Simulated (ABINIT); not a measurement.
The system is Te2Pd (Merenskyite).

```
CELL_PARAMETERS angstrom
4.03650 0.00000 0.00000
-2.01825 3.49571 0.00000
0.00000 0.00000 5.12620
ATOMIC_POSITIONS crystal
Te 0.66667 0.33333 0.75000
Te 0.33333 0.66667 0.25000
Pd 0.00000 0.00000 0.00000
```

Base run:

* Program: ABINIT 10.8.3 (patched build)
* Functional: AM05
* Potentials or basis: JTH PAW PBE v2.0
* Cutoff: 707 eV
* k mesh: 8 × 8 × 5
* Occupations: fermi-dirac, width 0.05 eV
* Spin: no spin polarisation

Its results: band gap on the k mesh none (metal or under the smearing width); pressure 3.2 GPa; largest force 0.750 eV/Å.

Question: The run is repeated on the same cell with these changes: functional from AM05 to PW91. What comes out?

Answer: Band gap on the k mesh none (metal or under the smearing width); pressure 7.8 GPa; largest force 1.102 eV/Å.

PW91 binds less tightly than AM05, so the same cell stands under more pressure.

Caveats: the PAW data sets were made with another functional, which shifts forces and pressure a little; the cell's inner coordinates are idealised or old, which leaves forces on the atoms.

Wall-clock times with 3 atoms in the input: AM05 single point, 1.7 min; PW91 single point, 2 min. They ran on one thread of Intel Xeon 6975P-C (Granite Rapids). Launch command: `abinit run.abi > log 2>&1`. The times give a sense of scale, and aren't a controlled comparison. The hosts were shared with other jobs, which can slow a run.
